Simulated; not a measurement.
The system is LaS2.

```xyz
6
Lattice="4.0463 0.0000 0.0000 0.0000 4.0463 0.0000 0.0000 0.0000 8.3177" Properties=species:S:1:pos:R:3 pbc="T T T"
La    2.0232    0.0000    2.2937
La    0.0000    2.0232    6.0239
S     2.0232    2.0232    0.0000
S     0.0000    0.0000    0.0000
S     2.0232    0.0000    5.2903
S     0.0000    2.0232    3.0274
```

The cell comes from a database or a generator and needn't be the stable form of this composition.

* Program: an electronic-structure code
* Task: single point
* Functional: PBEsol
* Potentials or basis: built-in PAW
* Cutoff: 420 eV (not typed: the program's choice for these potentials)
* k mesh: 7 × 7 × 4
* Occupations: fermi-dirac, width 0.05 eV
* Spin: no spin polarisation

On this cell: pressure -3.5 GPa; largest force 0.047 eV/Å; band gap on the k mesh none (metal or under the smearing width).

The same run follows on a disturbed copy (atoms moved at random, drawn with an rms of 0.05 Å):

```xyz
6
Lattice="4.0463 0.0000 0.0000 0.0000 4.0463 0.0000 0.0000 0.0000 8.3177" Properties=species:S:1:pos:R:3 pbc="T T T"
La    2.0398    0.0040    2.2640
La    0.0097    1.9831    6.0572
S     2.0095    2.0468   -0.0269
S    -0.0693   -0.0152   -0.0028
S     2.0091    0.0194    5.3033
S     0.0274    2.0491    3.0301
```

Q: What does the disturbed cell give?

A: The energy (extrapolated to zero smearing) moves by +5.3 meV/atom; pressure -3.4 GPa; largest force 0.393 eV/Å; band gap on the k mesh none (metal or under the smearing width).

Forces on the atoms (eV/Å):
```
La  -0.110  0.089  0.245
La  -0.105  0.225 -0.305
S   -0.081 -0.127  0.211
S    0.281  0.072 -0.034
S    0.088 -0.163 -0.065
S   -0.073 -0.096 -0.053
```

Stress tensor (GPa, compression positive):
```
-3.60 -0.03 -0.16
-0.03 -3.73  0.05
-0.16  0.05 -2.86
```

Caveats: the PAW data sets come from PBE, with cores solved anew for the run's functional, which leaves a small shift of forces and pressure.

Of two timed runs behind this (PBEsol single point; inputs of 6 atoms), the shorter took 4.1 s of wall time and the longer 18 s, on 2 threads of Intel Xeon Platinum 8375C (Ice Lake). Launch command: `dft run input.yaml --threads 2 --pin off --max-ram 5632MiB --backend cpu --events-out ev --progress --plain --runs-dir out`. The hosts were shared with other jobs. The program was a development build.
